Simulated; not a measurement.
A 3-atom cell of SnS2 started from a crystallographic database, relaxed with r2SCAN+rVV10. It is trigonal, P-3m1 (No. 164); a = 3.661 Å, c = 5.962 Å in the conventional setting, 23.06 Å³ an atom. Sn is surrounded by 6 S at 2.57 Å; S is surrounded by 3 Sn at 2.57 Å.

The axes x, y and z are those of this cell:
```
CELL_PARAMETERS angstrom
3.66076 0.00000 0.00000
-1.83038 3.17031 0.00000
0.00000 0.00000 5.96180
ATOMIC_POSITIONS crystal
Sn 0.00000 0.00000 0.00000
S 0.33333 0.66667 0.24559
S 0.66667 0.33333 0.75441
```

Unstrained: With PBE the valence top lies at Γ–K (0.23 of the way from Γ) and the conduction bottom at k = (0, 0.464, 0.323), 1.432 eV higher; the smallest vertical gap, at k = (0, -1/2, 1/4), is 1.917 eV. The r2SCAN gap is indirect, 1.750 eV (Γ–K (0.23 of the way from Γ) to k = (0, 0.464, 0.323)), below the direct gap of 2.249 eV at k = (0, -1/2, 1/4). HSE06 gives an indirect gap of 2.315 eV, from Γ–K (0.23 of the way from Γ) to k = (0, 0.464, 0.323); the least direct gap is 2.766 eV at k = (0, -1/2, 1/4). Meshes: PBE 12×12×4, r2SCAN 12×12×4, HSE06 6×6×4. Strains are changes of length per length, and xy shears are angles. After each strain the atoms were relaxed again with r2SCAN+rVV10 within the symmetry that the strain leaves, so tilts or polar shifts that break it weren't tested; points keep the names that they have in the unstrained zone. Calculated for a static, non-magnetic cell.

Problem. Apply isotropic +0.46 % on every length. How far does the gap move, against the unstrained cell?

Solution. PBE: the gap goes from 1.432 to 1.428 eV (-0.004 eV); the edges go from Γ–K (0.23) → (0, 0.464, 0.323) to Γ–K (0.22) → (0, 0.464, 0.320). r2SCAN: the gap goes from 1.750 to 1.743 eV (-0.007 eV); the edges go from Γ–K (0.23) → (0, 0.464, 0.323) to Γ → (0, 0.464, 0.320). HSE06: the gap goes from 2.315 to 2.315 eV (0.000 eV); the edges go from Γ–K (0.23) → (0, 0.464, 0.323) to Γ–K (0.22) → (0, 0.464, 0.320).

Problem. Apply xy shear, engineering strain (angle) -1.14 %. How far does the gap move, against the unstrained cell?

Solution. PBE: the gap goes from 1.432 to 1.380 eV (-0.052 eV); the edges go from Γ–K (0.23) → (0, 0.464, 0.323) to Γ–K (0.25) → (-0.464, 0, 0.315). r2SCAN: the gap goes from 1.750 to 1.695 eV (-0.055 eV); the edges go from Γ–K (0.23) → (0, 0.464, 0.323) to Γ–K (0.25) → (-0.464, 0, 0.315). HSE06: the gap goes from 2.315 to 2.257 eV (-0.058 eV); the edges go from Γ–K (0.23) → (0, 0.464, 0.323) to Γ–K (0.25) → (-0.464, 0, 0.315).

Spin-orbit coupling is left out, which matters wherever the heavy atoms make up the band edges.

Where an edge lies off the special points, it is a point of the mesh or the k point where a search put PBE's edge or least direct gap, reused for the other functionals, whose own edges may lie a little apart.

Coordinates of k points refer to the reciprocal vectors of the primitive cell of the runs.

The meshes of the hybrids are coarse, so their gaps aren't converged to the digits shown.

Wall times with 3 atoms in the input: PBE single point (3 runs), 1.3 to 4.2 s each; r2SCAN single point (3 runs), 2.6 to 10 s each; HSE06 single point (3 runs), 44 to 70 s each. They ran on 4 threads of Arm Neoverse V1 or Intel Xeon Platinum 8488C (Sapphire Rapids). Launch command: `dft run input.yaml --threads 4 --pin off --max-ram 5529MiB --backend cpu --events-out ev --progress --plain --runs-dir out`. The times give a sense of scale, and aren't a controlled comparison. The hosts were shared, so the times are rough. The program was a development build.
